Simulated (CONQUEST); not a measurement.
Crystal: Si.

```
CELL_PARAMETERS angstrom
3.84928 0.00000 0.00000
0.00000 3.84928 0.00000
0.00000 0.00000 5.44370
ATOMIC_POSITIONS crystal
Si 0.00000 0.00000 0.50000
Si 0.50000 0.50000 0.00000
Si 0.00000 0.50000 0.25000
Si 0.50000 0.00000 0.75000
```

Base run:

- Program: CONQUEST 1.3
- Functional: PBE
- Potentials or basis: PseudoDojo NC PBE, SZP, grid cutoff 120 Ha
- k mesh: 7 × 7 × 5
- Occupations: fermi-dirac, width 0.05 eV
- Spin: no spin polarisation

Its results: band gap on the k mesh 0.71 eV; pressure 6.7 GPa.

**Question.** After a change of settings the same cell gave: band gap on the k mesh 0.54 eV; pressure 2.1 GPa. Which change was it?
A. k mesh from 7 × 7 × 5 to 6 × 6 × 4
B. potentials or basis from PseudoDojo NC PBE, SZP, grid cutoff 120 Ha to PseudoDojo NC PBE, SZ, grid cutoff 120 Ha
C. k mesh from 7 × 7 × 5 to 5 × 5 × 4
D. potentials or basis from PseudoDojo NC PBE, SZP, grid cutoff 120 Ha to PseudoDojo NC PBE, DZP, grid cutoff 120 Ha

**Answer.** D.

Caveats: an odd mesh through Γ misses points on the zone boundary, where band edges often lie; the basis of atomic orbitals isn't converged, which shifts pressures, moduli and gaps; the run breaks the cell's symmetry a little; the atomic basis is small (some runs).

Timing: 7 timed runs behind this (PBE single point) took 7.2 to 34 s of wall time each (median 19 s), on one thread of Intel Xeon Platinum 8375C (Ice Lake) or Intel Xeon Platinum 8488C (Sapphire Rapids). Launch command: `Conquest`. The hosts were shared with other jobs.
